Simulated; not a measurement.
# How the vibrations of Al change with volume

Level of theory: DFT PBE+D3(BJ), scalar-relativistic, plane waves, PAW. Settings: 420 eV plane-wave cutoff, Γ-centred 18×18×10 mesh, Fermi-Dirac smearing of 0.15 eV. No spin polarisation. Phonons by linear response, acoustic sum rule imposed.

The cell, relaxed at this level:
```cif
data_structure
_symmetry_space_group_name_H-M 'P 1'
_symmetry_Int_Tables_number 1
_cell_length_a 2.8170
_cell_length_b 2.8170
_cell_length_c 4.6366
_cell_angle_alpha 90.000
_cell_angle_beta 90.000
_cell_angle_gamma 120.000
_cell_volume 31.86
loop_
_atom_site_label
_atom_site_type_symbol
_atom_site_fract_x
_atom_site_fract_y
_atom_site_fract_z
_atom_site_occupancy
Al1 Al 0.66667 0.33333 0.75000 1
Al2 Al 0.33333 0.66667 0.25000 1
```

In a metal, frequencies depend on the k mesh and the smearing, soft modes most.

Cells at 0.98 and 1.02 times the equilibrium volume were relaxed in shape and atoms as far as symmetry leaves them free; γ = −d ln ν / d ln V, modes matched by rank.

Task: Give the optical frequencies at Γ (cm⁻¹) at the three volumes and the mode Grüneisen parameters.

Result:
```csv
0.98 V,V,1.02 V,γ,degeneracy
159,153,147,2.00,2
345,332,319,1.93,1
```

Task: What pressures hold the two strained cells, and what bulk modulus follows?

Result: 1.74 GPa at 0.98 V and -1.56 GPa at 1.02 V, so B = −dP/d ln V ≈ 83 GPa.

This form isn't the element's structure at ambient conditions.

Cost: 6 runs of about 1.5 core-minutes in all, on Intel Xeon Platinum 8488C (Sapphire Rapids) (shared hosts).